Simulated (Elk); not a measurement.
Runs of Elk 11.2.3 (patched build) on CdSe. Symmetry: F-43m, No. 216, cubic system. The conventional cell has a = 6.141 Å, b = 6.141 Å, c = 6.141 Å, α = 90.00°, β = 90.00°, γ = 90.00°. Around Cd (site symmetry -43m) lie 4 Se at 2.66 Å. Se (site symmetry -43m) has 4 Cd at 2.66 Å as nearest neighbours. Measurements of this composition are mostly on another form, of space group No. 186.

```csv
task,level,potentials or basis,muffin-tin radii,gmaxvr,lmaxapw,nxlo,lorbcnd,rgkmax,gap on the mesh (eV),V0 of scaled cells (Å³/atom),B0 (GPa)
equation of state,PBE,APW+lo converged,"Se 2.26, Cd 2.45 bohr",20,10,2,yes,10,-,29.74,45
band structure,PBEsol,APW+lo,"Se 2.31, Cd 2.5 bohr",14,9,-,-,8,0.42,-,-
band structure,LDA,APW+lo,"Cd 2.5, Se 2.31 bohr",14,9,-,-,8,(a),-,-
single point,PBE,APW+lo,"Cd 2.45, Se 2.26 bohr",14,9,-,-,8,0.54,-,-
equation of state,PBE,APW+lo converged,"Cd 2.45, Se 2.26 bohr",20,10,2,yes,10,-,29.74,45
```

Alike in all rows: no spin polarisation; cell as given; k mesh 8 × 8 × 8; smearing fermi-dirac 0.05 eV.

**Question.** Fill in the values left out.

**Answer.** (a) 0.27.

A k mesh can miss the band edges, and the runs leave out spin-orbit coupling on Cd, Se.

Not every run made on this cell is shown here.

Wall-clock times with 2 atoms in the input: PBEsol band structure, 14 s; LDA band structure, 17 s; PBE single point (2 runs), 12 s to 7 min each; PBE equation of state, 12 min. They ran on 4 threads of various Arm Neoverse and Intel Xeon processors. Launch command: `OMP_NUM_THREADS=4 elk`. This isn't a like-for-like benchmark. The hosts were shared with other jobs, which can slow a run.
